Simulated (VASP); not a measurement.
The system is P2W.

```
CELL_PARAMETERS angstrom
4.25000 -1.58400 0.00000
4.25000 1.58400 0.00000
-3.66134 0.00000 6.50659
ATOMIC_POSITIONS crystal
W 0.15820 0.15820 0.70650
W 0.84180 0.84180 0.29350
P 0.40120 0.40120 0.60320
P 0.59880 0.59880 0.39680
P 0.86200 0.86200 0.97590
P 0.13800 0.13800 0.02410
```

* Program: VASP 6.6.1
* Task: single point
* Functional: PBEsol
* Potentials or basis: VASP PAW PBE potentials, release 64 (W_sv, P)
* Cutoff: 520 eV
* k mesh: 9 × 9 × 4
* Occupations: fermi-dirac, width 0.05 eV
* Spin: no spin polarisation

On this cell: pressure -2.2 GPa; largest force 0.160 eV/Å; band gap on the k mesh none (metal or under the smearing width).

The same run follows on a disturbed copy (atoms moved at random, drawn with an rms of 0.05 Å):

```
CELL_PARAMETERS angstrom
4.25000 -1.58400 0.00000
4.25000 1.58400 0.00000
-3.66134 0.00000 6.50659
ATOMIC_POSITIONS crystal
W 0.15608 0.15410 0.71037
W 0.83297 0.84523 0.29204
P 0.41887 0.37633 0.60737
P 0.60125 0.59774 0.40243
P 0.87343 0.85596 0.97197
P 0.14008 0.14489 0.02218
```

What changes?

The energy (extrapolated to zero smearing) moves by +14.7 meV/atom; pressure -1.7 GPa; largest force 1.164 eV/Å; band gap on the k mesh none (metal or under the smearing width).

Forces on the atoms (eV/Å):
```
W    0.539 -0.443 -0.931
W    0.270 -0.445  0.497
P    0.090  0.532 -0.392
P   -0.071  0.137 -0.173
P   -0.241  0.254  0.477
P   -0.587 -0.034  0.521
```

Stress tensor (GPa, compression positive):
```
-2.40  0.26 -0.45
 0.26 -2.34 -0.24
-0.45 -0.24 -0.49
```

Caveats: the PAW data sets were made with another functional, which shifts forces and pressure a little.

Of two timed runs behind this (PBEsol single point; inputs of 6 atoms), the shorter took 1.7 min of wall time and the longer 3.4 min, on 2 MPI ranks of Intel Xeon 6975P-C (Granite Rapids). Launch command: `mpirun -np 2 vasp_std > vasp.out`. The hosts were shared, so the times are rough.
